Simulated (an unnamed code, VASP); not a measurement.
**Two plane-wave programs on Cr**

```
Cr
1.0
     2.81429    0.00000    0.00000
     0.00000    2.81429    0.00000
     0.00000    0.00000    2.81429
Cr
2
Direct
  0.00000 0.00000 0.00000
  0.50000 0.50000 0.50000
```

Alike in both runs: task single point; functional PBEsol; k mesh 14 × 14 × 14; occupations gaussian, width 0.1 eV; no spin polarisation.

|  | VASP | unnamed code |
| --- | --- | --- |
| version | VASP 6.6.1 | unnamed code |
| potentials or method | VASP PAW PBE potentials, release 64 (Cr_pv) | scalar-relativistic, plane waves, PAW |
| plane-wave cutoff (eV) | 520 | 420 |
| valence electrons in the cell | 24 | 28 |

The unnamed code gave:

```
gap on the k mesh at the Fermi level (eV) : none
pressure (GPa)                            : 0.0
```

Q: What did VASP give for the same quantities?

A: gap on the k mesh at the Fermi level (eV): none; pressure (GPa): -0.5.

A gap of «none» marks a metal or a gap that the smearing closes. With one functional, cell and mesh, what is left measures potentials, basis and numerics. The two sets of potentials don't hold the same shells in valence.

Caveats: the PAW data sets were made with another functional, which shifts forces and pressure a little (VASP); the run has no spin polarisation. Spin polarisation is off, so any magnetic state and its effect on volume and gap are missing.

Time and hardware:

- unnamed code: 4.2 s of wall time on 1 thread (processor not recorded), started by `dft run input.yaml --threads 1 --pin off --max-ram 1331MiB --backend cpu --events-out ev --progress --plain --runs-dir out`.

Each run was timed once on a host shared with other jobs, which can slow it. A run may also have computed things that aren't shown. The unnamed code was a development build.
